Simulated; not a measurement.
## ZrSeS: computed properties

All numbers below come from an electronic-structure code, DFT PBE+D3(BJ), scalar-relativistic, plane waves, PAW.

Settings: cutoff 420 eV, Γ-centred mesh 12×12×6 on the computed 3-atom cell, Gaussian smearing of 0.02 eV; no spin polarisation.

The structure is relaxed at this level of theory with its symmetry kept. Whether it is the stable form of this composition wasn't checked.

```cif
data_structure
_symmetry_space_group_name_H-M 'P3m1'
_symmetry_Int_Tables_number 156
_cell_length_a 3.6865
_cell_length_b 3.6865
_cell_length_c 5.8864
_cell_angle_alpha 90.000
_cell_angle_beta 90.000
_cell_angle_gamma 120.000
_cell_volume 69.28
loop_
_atom_site_label
_atom_site_type_symbol
_atom_site_symmetry_multiplicity
_atom_site_Wyckoff_symbol
_atom_site_fract_x
_atom_site_fract_y
_atom_site_fract_z
_atom_site_occupancy
Zr1 Zr 1 c 0.66667 0.33333 0.01358 1
Se1 Se 1 b 0.33333 0.66667 0.73389 1
S1 S 1 a 0.00000 0.00000 0.25253 1
```

**Question.** Kohn–Sham band gap?

**Answer.** 0.42 eV, indirect from Γ to L.

**Question.** Löwdin character of the top 1 eV of the valence band?

**Answer.** Se 4p 55 %, S 3p 30 %, Zr 4d 12 %.

**Question.** Löwdin character of the lowest 1 eV of the conduction band?

**Answer.** Zr 4d 75 %, S 3p 10 %, Se 4p 9 %.

**Question.** Electron masses at the edge by Cartesian direction of the standard setting (m_e; degenerate bands sorted by energy; no spin-orbit coupling)?

**Answer.** x: 0.26; y: 1.1; z: 1.0.

**Question.** Hole masses at the edge by Cartesian direction of the standard setting (m_e; degenerate bands sorted by energy; no spin-orbit coupling)?

**Answer.** x: 0.31, 0.22, 0.35; y: 0.31, 0.22, 0.35; z: 1.9, 1.9, 0.18.

**Question.** Electronic dielectric constant xx, yy, zz of the standard setting (independent particles)?

**Answer.** 15.8, 15.8, 10.7.

**Question.** Bader charges (e)?

**Answer.** Zr (1 in the cell) 1.97, Se (1 in the cell) -0.91, S (1 in the cell) -1.06.

Timing: 12 of the runs behind this (inputs of 3 atoms) took 15 s to 6 min of wall time each (median 1.7 min), on one thread of Intel Xeon Platinum 8488C (Sapphire Rapids), where recorded. Among them: PBE+D3(BJ) cell relaxation, 20 s; PBE+D3(BJ) single point, 82 s; PBE+D3(BJ) fixed-volume relaxation (7 runs), 98 s to 2.3 min each. Each time covers all that its run computed. Some hosts were shared with other jobs. The program was a development build.
